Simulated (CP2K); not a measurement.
Crystal: Ir.

```
CELL_PARAMETERS angstrom
2.70907 0.00000 0.00000
1.35453 2.34612 0.00000
1.35453 0.78204 2.21194
ATOMIC_POSITIONS crystal
Ir 0.00000 0.00000 0.00000
```

Program: CP2K 2026.2. Alike in all runs: task band structure; no spin polarisation; cell as given; k mesh 12 × 12 × 12; smearing fermi-dirac 0.05 eV.

Task: Order these runs on this cell by their pressure, lowest first.
A. level PBE; potentials or basis POTENTIAL_UZH Ir GTH-PBE0-q17; DZVP-MOLOPT-SR-GTH basis; basis sets Ir DZVP-MOLOPT-SR-GTH-q17; potentials Ir GTH-PBE0-q17 of POTENTIAL_UZH; CUTOFF of the grids 450 Ry
B. level vdW-DF-cx; potentials or basis POTENTIAL_UZH Ir GTH-PBE-q17; TZVP-MOLOPT-PBE-GTH basis; basis sets Ir TZVP-MOLOPT-PBE-GTH-q17; potentials Ir GTH-PBE-q17 of POTENTIAL_UZH; CUTOFF of the grids 675 Ry; cutoff of the non-local correlation (Ry) 300
C. level vdW-DF2; potentials or basis POTENTIAL_UZH Ir GTH-PBE-q17; TZVP-MOLOPT-PBE-GTH basis; basis sets Ir TZVP-MOLOPT-PBE-GTH-q17; potentials Ir GTH-PBE-q17 of POTENTIAL_UZH; CUTOFF of the grids 675 Ry; cutoff of the non-local correlation (Ry) 300
D. level PBE; potentials or basis GTH_POTENTIALS Ir GTH-PADE-q17; DZVP-MOLOPT-SR-GTH basis; basis sets Ir DZVP-MOLOPT-SR-GTH-q17; potentials Ir GTH-PADE-q17 of GTH_POTENTIALS; CUTOFF of the grids 450 Ry
E. level PBEsol; potentials or basis POTENTIAL_UZH Ir GTH-PBE-q17; TZVP-MOLOPT-PBE-GTH basis; basis sets Ir TZVP-MOLOPT-PBE-GTH-q17; potentials Ir GTH-PBE-q17 of POTENTIAL_UZH; CUTOFF of the grids 675 Ry

Result: D (-4.6 GPa), E (-1.7 GPa), B (0.9 GPa), A (11.4 GPa), C (38.1 GPa).

Caveats: the basis of atomic orbitals isn't converged, which shifts pressures, moduli and gaps; the potentials were made for another functional, which shifts forces and pressure (some runs); the pressure on the cell as given is tens of GPa (some runs).

Wall time of the runs: PBE band structure (2 runs), 59 to 64 s each; PBEsol band structure, 1.7 min; vdW-DF-cx band structure, 1.8 min; vdW-DF2 band structure, 1.8 min. They ran on one thread of Arm Neoverse V2. Launch command: `OMP_NUM_THREADS=1 cp2k.psmp -i ir_bands.inp -o ir_bands.out`. The times give a sense of scale, and aren't a controlled comparison. The hosts were shared with other jobs.
